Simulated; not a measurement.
An input and the part of its output that reports the observables at the nuclei.

The cell is a Materials Project structure (computed, not necessarily an observed phase), taken as it stands.

```yaml
crystal:
  lattice:
    - [7.727018, 0.0, 0.0]
    - [0.0, 5.53433, 0.0]
    - [0.0, 0.0, 10.260968]
  atoms:
    - { symbol: Na, position: [0.168339, 0.25, 0.447295] }
    - { symbol: Na, position: [0.831661, 0.75, 0.552705] }
    - { symbol: Na, position: [0.331661, 0.75, 0.947295] }
    - { symbol: Na, position: [0.668339, 0.25, 0.052705] }
    - { symbol: Ba, position: [0.492113, 0.25, 0.69598] }
    - { symbol: Ba, position: [0.507887, 0.75, 0.30402] }
    - { symbol: Ba, position: [0.007887, 0.75, 0.19598] }
    - { symbol: Ba, position: [0.992113, 0.25, 0.80402] }
    - { symbol: P, position: [0.237079, 0.25, 0.076729] }
    - { symbol: P, position: [0.762921, 0.75, 0.923271] }
    - { symbol: P, position: [0.262921, 0.75, 0.576729] }
    - { symbol: P, position: [0.737079, 0.25, 0.423271] }
    - { symbol: O, position: [0.307877, 0.48147, 0.143659] }
    - { symbol: O, position: [0.692123, 0.51853, 0.856341] }
    - { symbol: O, position: [0.192123, 0.51853, 0.643659] }
    - { symbol: O, position: [0.692123, 0.98147, 0.856341] }
    - { symbol: O, position: [0.807877, 0.48147, 0.356341] }
    - { symbol: O, position: [0.307877, 0.01853, 0.143659] }
    - { symbol: O, position: [0.807877, 0.01853, 0.356341] }
    - { symbol: O, position: [0.192123, 0.98147, 0.643659] }
    - { symbol: O, position: [0.035458, 0.25, 0.082128] }
    - { symbol: O, position: [0.964542, 0.75, 0.917872] }
    - { symbol: O, position: [0.464542, 0.75, 0.582128] }
    - { symbol: O, position: [0.535458, 0.25, 0.417872] }
    - { symbol: O, position: [0.800048, 0.25, 0.5686] }
    - { symbol: O, position: [0.199952, 0.75, 0.4314] }
    - { symbol: O, position: [0.699952, 0.75, 0.0686] }
    - { symbol: O, position: [0.300048, 0.25, 0.9314] }
kpoints:
  mp_grid: { grid: [3, 4, 2] }
scf:
  occupations: { method: fermi_dirac, width: 0.02 }
hamiltonian:
  xc: r2scan
  pseudopotentials: { kind: paw }
output:
  forces: true
  stress: true
  populations: true
  efg:
    quadrupole_moments_barn: { Na: 0.104, Ba: 0.236, O: -0.02558 }
    contact_densities: true
```

```sh
dft run input.yaml --threads 1 --pin off --max-ram 2560MiB --backend cpu --events-out ev --progress --plain --runs-dir out
```

Of the output, the block on the nuclei alone is shown; the set-up, the SCF iterations, energies, forces and stress are cut. One atom of each set with nearly equal values is shown.

```
--- PAW observables at the nuclei: V_zz in 10²¹ V/m², potentials from the cell's mean, atoms counted from 1 ---
  atom   1  Na V_zz =    +0.770326   η = 0.4896   by run symmetry: allowed   C_q = +1.9371 MHz
            electrostatic potential = -979.249160 V   contact ρ = 5892.029676 e/Å³
  atom   5  Ba V_zz =    -6.797069   η = 0.7639   by run symmetry: allowed   C_q = -38.7872 MHz
            electrostatic potential = -9620.619954 V   contact ρ = 2064263.894600 e/Å³
  atom   9  P  V_zz =    +0.634894   η = 0.2883   by run symmetry: allowed
            electrostatic potential = -1489.960780 V   contact ρ = 15982.763054 e/Å³
  atom  13  O  V_zz =    +7.808122   η = 0.0202   by run symmetry: allowed   C_q = -4.8295 MHz
            electrostatic potential = -622.147045 V   contact ρ = 2151.637449 e/Å³
  atom  21  O  V_zz =    +8.481496   η = 0.0330   by run symmetry: allowed   C_q = -5.2460 MHz
            electrostatic potential = -622.190938 V   contact ρ = 2151.791820 e/Å³
  atom  25  O  V_zz =    +8.053953   η = 0.1509   by run symmetry: allowed   C_q = -4.9815 MHz
            electrostatic potential = -622.067893 V   contact ρ = 2151.682936 e/Å³
```

Hardware: 1 thread of Arm Neoverse V1 (aarch64; 8 cores open to the job, memory cap 2.5 GiB, no GPU), a shared host with a load of 0.8 a core. Wall time 3 min, CPU time 3 min, peak memory 1.8 GiB.

The largest force is 0.5 eV/Å, so the atoms aren't at the calculated equilibrium and relaxing them would move these values. Without spin–orbit coupling (the program notes it for Ba) the gradients can shift by some per cent, and by up to a factor of two, as the program warns.
